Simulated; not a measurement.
Runs of the program on PtSe2 (Sudovikovite). The structure is trigonal, space group P-3m1 (No. 164). The conventional cell has a = 3.724 Å, b = 3.724 Å, c = 5.062 Å, α = 90.00°, β = 90.00°, γ = 120.00°. Pt (site symmetry -3m) is surrounded by 6 Se at 2.49 Å. Se (site symmetry 3m) is surrounded by 3 Pt at 2.49 Å.

| task | level | potentials or basis | U | cell | k mesh | cutoff (eV) | hubbard projectors | double counting | atoms under strain | gap on the mesh (eV) | pressure (GPa) | relaxed volume (Å³/atom) | largest force (eV/Å) |
| --- | --- | --- | --- | --- | --- | --- | --- | --- | --- | --- | --- | --- | --- |
| relaxation of cell and atoms | SVWN5 | built-in PAW | - | relaxed | 8 × 8 × 5 | 420 | - | - | - | - | 0.0 | 19.20 | 0.01 |
| relaxation of cell and atoms | PBEsol+U | built-in PAW | Pt d U = 8 eV | relaxed | 8 × 8 × 5 | 420 | ortho-atomic (the default) | fll (the default) | - | - | 0.0 | (a) | - |
| phonons | LDA | built-in PAW | - | as given | 7 × 7 × 5 | 420 | - | - | - | none | - | - | - |
| single point | PBE | built-in PAW | - | as given | 8 × 8 × 5 | 500 | - | - | - | none | 7.3 | - | 0.59 |
| density of states | PBE | built-in PAW | - | as given | 8 × 8 × 5 | 420 | - | - | - | none | 7.3 | - | 0.59 |
| relaxation of cell and atoms | BLYP | built-in PAW | - | relaxed | 8 × 8 × 5 | 420 | - | - | - | 1.29 | 0.0 | 38.49 | - |
| elastic constants | r2SCAN | built-in PAW | - | as given | 7 × 7 × 5 | 500 | - | - | relaxed | none | (b) | - | - |

Alike in all rows: no spin polarisation; smearing fermi-dirac 0.05 eV.

Task: Fill in the values left out.

Result: (a) 19.33; (b) 3.0.

Caveats: the PAW data sets come from PBE, with cores solved anew for the run's functional, which leaves a small shift of forces and pressure (some runs); the plane-wave basis is chosen anew once the cell has moved, so the energies of steps on either side of that aren't comparable (some runs); the volume moved by over 15 % (some runs); odd divisions of the mesh miss points on the zone boundary, where band edges often lie, so the gap on the mesh can be too wide (some runs); spin-orbit coupling is left out, which moves the levels of the heavy elements (some runs); the volume moved by +90 % from the deposited cell, more than functionals usually miss (some runs); the cell is more than 3 GPa from zero pressure, which shifts response properties (some runs).

A k mesh can miss the band edges, and the runs leave out spin-orbit coupling on Pt, Se.

A gap of «none» marks a metal or a gap under the smearing width.

Cost: 7 timed runs behind this needed 0.69 to 43 s of wall time each (median 5.7 s), on 2 threads of AMD EPYC 9R45 (Zen 5). Of these: PBE single point (3 atoms), 0.69 s; SVWN5 cell relaxation (3 atoms), 3.8 s; PBEsol+U cell relaxation (3 atoms), 5.7 s; LDA phonon run, 9.8 s; BLYP cell relaxation (3 atoms), 28 s; r2SCAN elastic-constant run (3 atoms), 43 s. Launch command: `dft run input.yaml --threads 2 --pin off --max-ram 5120MiB --backend cpu --events-out ev --progress --plain --runs-dir out`. The times give a sense of scale, and aren't a controlled comparison. The hosts were shared, and the program was a development build.
